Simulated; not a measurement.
TiO2:

```xyz
6
Lattice="4.5998 0.0000 0.0000 0.0000 4.5998 0.0000 0.0000 0.0000 2.9592" Properties=species:S:1:pos:R:3 pbc="T T T"
Ti    0.0000    0.0000    1.4796
Ti    2.2999    2.2999    0.0000
O     1.3998    1.3998    1.4796
O     0.9001    3.6997    0.0000
O     3.6997    0.9001    0.0000
O     3.2000    3.2000    1.4796
```

The cell is a database's computed one.

Program: an electronic-structure code. Alike in all runs: potentials or basis all-electron LAPW, scalar-relativistic; no spin polarisation; cell as given; k mesh 6 × 6 × 9; smearing fermi-dirac 0.05 eV.

**Question.** Order these runs on this cell by their pressure, lowest first.
A. level r2SCAN; cutoff (eV) 379; basis error allowed 0.002 eV/atom
B. level PBEsol; cutoff (eV) 410; basis error allowed 0.001 eV/atom
C. level LDA; cutoff (eV) 379; basis error allowed 0.002 eV/atom
D. level PBE; cutoff (eV) 379; basis error allowed 0.002 eV/atom

**Answer.** C (-8.8 GPa), B (-2.8 GPa), A (-1.1 GPa), D (4.2 GPa).

Not every run made on this cell is shown here.

Timing: 4 timed runs behind this (inputs of 6 atoms) took 8.5 to 14 s of wall time each, on 4 threads of AMD EPYC 9R45 (Zen 5) or Intel Xeon 6975P-C (Granite Rapids). The hosts were shared, so the times are rough. The program was a development build.
